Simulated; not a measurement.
**Be₅Co: magnetovolume behaviour**

Method: DFT PBE, scalar-relativistic, plane waves, PAW.

```
Be Co
1.0
     0.00000    2.94049    2.94049
     2.94049    0.00000    2.94049
     2.94049    2.94049    0.00000
Be Co
5 1
Direct
  0.25000 0.25000 0.25000
  0.62557 0.62557 0.12328
  0.62557 0.12328 0.62557
  0.12328 0.62557 0.62557
  0.62557 0.62557 0.62557
  0.00000 0.00000 0.00000
```

```
plane-wave cutoff                               : 420 eV
Γ-centred k-mesh                                : 10×10×10
occupation rule                                 : Gaussian smearing, 0.1 eV
list of starting moments (μB, in atom order)    : 0 0 0 0 0 4.5
check for lower electronic states after the SCF : off
```

The cell is scaled evenly at fixed fractional positions, V₀ being the volume of the cell shown; start: large parallel starting moments. The states are those that the runs reached from these starts; a lower one can exist. Energies are extrapolated to zero smearing.

Site moments are spin moments in atom-centred spheres that scale with the neighbour distance.

| V/V₀ | E above lowest (meV/atom) | P (GPa) | cell moment (μB) | site moments (μB) |
| --- | --- | --- | --- | --- |
| 1.000 | 0.0 | -6.9 | 0.00 | none over 0.05 |
| 1.057 | 30.2 | -13.0 | 0.00 | none over 0.05 |
| 1.132 | 94.5 | -18.9 | 0.15 | Co +0.14 |
| 1.226 | 201.8 | -23.8 | 0.25 | Co +0.25 |

Cost: 4 runs of about 2.3 core-minutes in all, on Arm Neoverse V1 (shared hosts).